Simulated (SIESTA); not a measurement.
TiAu:

```
CELL_PARAMETERS angstrom
3.32226 0.00000 0.00000
0.00000 3.32226 0.00000
0.00000 0.00000 6.10292
ATOMIC_POSITIONS crystal
Au 0.50000 0.00000 0.63966
Au 0.00000 0.50000 0.36034
Ti 0.50000 0.00000 0.13550
Ti 0.00000 0.50000 0.86450
```

Measurements of this composition are mostly on another form, of space group No. 51.

| Item | Value |
| --- | --- |
| Program | SIESTA 5.4.2 |
| Task | single point |
| Functional | PBEsol |
| Potentials or basis | PseudoDojo 0.4 standard (PBEsol files) |
| Basis | DZP (energy shift 0.003 Ry; two zetas on semicore shells) |
| Grid cutoff | 800 Ry |
| Energy shift | 0.003 Ry |
| k mesh | 8 × 8 × 5 |
| Occupations | fermi-dirac, width 0.05 eV |
| Spin | no spin polarisation |

On this cell: pressure -3.1 GPa; largest force 0.080 eV/Å; band gap on the k mesh none (metal or under the smearing width).

The same run follows on a disturbed copy (atoms moved at random, drawn with an rms of 0.05 Å):

```xyz
4
Lattice="3.3223 0.0000 0.0000 0.0000 3.3223 0.0000 0.0000 0.0000 6.1029" Properties=species:S:1:pos:R:3 pbc="T T T"
Au    1.6847   -0.0184    3.9384
Au    0.0161    1.6395    2.2247
Ti    1.6731    0.0015    0.8309
Ti    0.0245    1.6401    5.3172
```

Task: What changes?

Result: The energy (extrapolated to zero smearing) moves by +1.1 meV/atom; pressure -3.2 GPa; largest force 0.296 eV/Å; band gap on the k mesh none (metal or under the smearing width).

Forces in eV/Å, atoms in the order of the input:
```
Au  -0.018 -0.006 -0.129
Au   0.001  0.107  0.043
Ti   0.071 -0.192  0.214
Ti  -0.055  0.093 -0.126
```

Stress tensor (GPa, compression positive):
```
-3.29  0.01  0.02
 0.01 -3.29  0.04
 0.02  0.04 -2.96
```

Caveats: short orbitals over semicore shells can move pressures by several GPa; the basis of atomic orbitals isn't converged, which shifts pressures, moduli and gaps.

Run times: of two timed runs behind this (PBEsol single point; inputs of 4 atoms), the shorter took 2.2 min of wall time and the longer 2.4 min, on one thread of Arm Neoverse V1. Launch command of the longer: `siesta TiAu.fdf > TiAu.out 2>&1`. The hosts were shared with other jobs, which can slow a run.
